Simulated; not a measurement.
Runs of the program on YN. It takes space group F-43m (No. 216, cubic). Conventional cell: a = 5.296 Å, b = 5.296 Å, c = 5.296 Å, α = 90.00°, β = 90.00°, γ = 90.00°. Y (site symmetry -43m) is surrounded by 4 N at 2.29 Å. Around N (site symmetry -43m) lie 4 Y at 2.29 Å. The cell comes from a database or a generator and needn't be the stable form of this composition.

```csv
task,level,potentials or basis,k mesh,cutoff (eV),basis error allowed,gap on the mesh (eV),pressure (GPa),V0 of scaled cells (Å³/atom),B0 (GPa)
single point,HSE06,all-electron PAW datasets made for the crystal,6 × 6 × 6,310,-,3.02,-,-,-
equation of state,PBEsol,"all-electron LAPW, scalar-relativistic",9 × 9 × 9,-,0.001 eV/atom,-,-,17.84,119
band structure,PBEsol,"all-electron LAPW, scalar-relativistic",9 × 9 × 9,274,0.001 eV/atom,2.00,-4.4,-,-
equation of state,r2SCAN,"all-electron LAPW, scalar-relativistic",9 × 9 × 9,-,0.001 eV/atom,-,-,(a),(c)
band structure,r2SCAN,"all-electron LAPW, scalar-relativistic",9 × 9 × 9,274,0.001 eV/atom,2.54,(b),-,-
```

Alike in all rows: no spin polarisation; cell as given; smearing fermi-dirac 0.05 eV.

Problem. Fill in the values left out.

Solution. (a) 18.27; (b) -1.9; (c) 118.

A k mesh can miss the band edges, and the runs leave out spin-orbit coupling on Y.

Not every run made on this cell is shown here.

Wall-clock times with 2 atoms in the input: PBEsol band structure, 9.1 s; r2SCAN band structure, 11 s; PBEsol equation of state, 1.8 min; r2SCAN equation of state, 2 min; HSE06 single point, 3.6 min. They ran on one thread of Arm Neoverse V1 or Intel Xeon 6975P-C (Granite Rapids). The times give a sense of scale, and aren't a controlled comparison. The hosts were shared, so the times are rough. The program was a development build.
